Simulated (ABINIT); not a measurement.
Runs of ABINIT 10.8.3 (patched build) on PbO (Litharge). It takes space group P4/nmm (No. 129, tetragonal). Conventional cell: a = 3.990 Å, b = 3.990 Å, c = 5.010 Å, α = 90.00°, β = 90.00°, γ = 90.00°. Pb (site symmetry 4mm) is surrounded by 4 O at 2.33 Å. O (site symmetry -4m2) has 4 Pb at 2.33 Å as nearest neighbours. 

| task | level | potentials or basis | k mesh | cutoff (eV) | fine-grid cutoff | mesh quality | gap on the mesh (eV) | pressure (GPa) | largest force (eV/Å) |
| --- | --- | --- | --- | --- | --- | --- | --- | --- | --- |
| single point | r2SCAN | JTH PAW PBE v2.0 | 3 × 3 × 2 | 762 | 1360.57 eV | coarse | 2.40 | -0.4 | 0.26 |
| band structure | PBEsol | JTH PAW PBE v2.0 sp | 7 × 7 × 6 | 626 | 1224.51 eV | not flagged | 1.31 | 1.4 | 0.03 |
| single point | PBEsol | JTH PAW PBE v2.0 | 4 × 4 × 4 | 626 | 1224.51 eV | not flagged | 1.11 | (c) | 0.28 |
| single point | LDA | JTH PAW LDA v2.0 | 4 × 4 × 4 | 626 | 1224.51 eV | not flagged | 1.13 | -3.7 | 0.58 |
| single point | LDA | JTH PAW LDA v2.0 | 6 × 6 × 5 | 626 | 1224.51 eV | not flagged | 1.13 | -3.7 | 0.58 |
| single point | PBEsol | JTH PAW PBE v2.0 | 3 × 3 × 2 | 626 | 1224.51 eV | coarse | (b) | -0.8 | (d) |
| band structure | LDA | JTH PAW LDA v2.0 sp | 7 × 7 × 6 | 626 | 1224.51 eV | not flagged | 1.34 | -1.4 | (a) |
| single point | LDA | JTH PAW LDA v2.0 | 3 × 3 × 2 | 626 | 1224.51 eV | coarse | 1.89 | -3.7 | 0.53 |

Alike in all rows: no spin polarisation; cell as given; smearing fermi-dirac 0.05 eV.

Question: Fill in the values left out.

Answer: (a) 0.25; (b) 1.93; (c) -0.7; (d) 0.23.

Caveats: some runs use coarse meshes; spin-orbit coupling is left out, which as a rule narrows the gap of such compounds by several tenths of an eV; the PAW data sets were made with another functional, which shifts forces and pressure a little (some runs); an odd mesh through Γ misses points on the zone boundary, where band edges often lie (some runs); this set keeps more shells in the core, which shifts pressures and gaps (some runs); the mesh misses the band edges, which the band path finds closer together (some runs).

A k mesh can miss the band edges, and the runs leave out spin-orbit coupling on Pb.

The runs don't all hold the same shells in valence.

Runs at the PBE level aren't shown here.

Wall-clock times with 4 atoms in the input: LDA single point (3 runs), 36 s to 4 min each; PBEsol single point (2 runs), 67 s to 2.9 min each; PBEsol band structure, 3.4 min; r2SCAN single point, 3.4 min; LDA band structure, 3.5 min. They ran on one thread of Intel Xeon at 2.7 GHz. Launch command: `abinit run.abi > log 2>&1`. Each time covers all that its run computed. The hosts were shared, so the times are rough.
